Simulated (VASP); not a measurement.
GaAs: single point with PBE

GaAs:

```
As Ga
1.0
     2.67506    0.00000    0.00000
     0.00000    5.26948    0.00000
     0.00000    0.00000    2.82210
As Ga
1 1
Direct
  0.00000 0.00000 0.00061
  0.00000 0.50000 0.64939
```

Measurements of this composition are mostly on another form, of space group No. 216.

```yaml
Program: VASP 6.6.1
Task: single point
Functional: PBE
Potentials_or_basis: VASP PAW PBE potentials, release 64 (As_GW, Ga_d_GW)
Cutoff: 500 eV
k_mesh: 6 × 3 × 6
Occupations: gaussian, width 0.02 eV
Spin: no spin polarisation
Further_INCAR_settings: ALGO = Normal; EDIFF = 1e-06
```

```yaml
Pressure: -0.2 GPa
Largest_force: 0.075 eV/Å
Band_gap_on_the_k_mesh: none (metal or under the smearing width)
```

Forces in eV/Å, atoms in the order of the input:
```
As   0.000  0.000 -0.075
Ga   0.000  0.000  0.075
```

Stress tensor (GPa, compression positive):
```
 0.25  0.00  0.00
 0.00  1.31  0.00
 0.00  0.00 -2.12
```

Levels at points of the mesh, in eV from the Fermi level:
```
           k point  band 5  band 6  band 7  band 8  band 9  band 10  band 11  band 12  band 13
(0.00, 0.00, 0.00)  -14.79  -13.92   -7.85   -5.66    3.59     5.37     6.81     7.56     9.74
(0.50, 0.00, 0.00)  -14.81  -10.42   -6.26   -3.24   -2.57    -1.79     3.37     6.04     9.93
(0.00, 0.00, 0.50)  -14.82  -11.06   -6.93   -3.31   -2.32    -2.19     1.03     7.37    12.21
(0.50, 0.00, 0.50)  -14.66   -7.47   -3.77   -3.63   -0.02     0.51     1.21     1.53     4.26
```

Wall time 12 s on 1 thread of Intel(R) Xeon(R) Platinum 8259CL CPU @ 2.50GHz (Skylake/Cascade Lake), on a shared host, peak memory 0.16 GiB.

Caveat: the k mesh is coarse (spacing up to 0.40 Å⁻¹), so the values aren't converged; the cutoff is under 1.25 times the usual one of these potentials, so pressure, stress and relaxed cells hold a basis-set (Pulay) error.
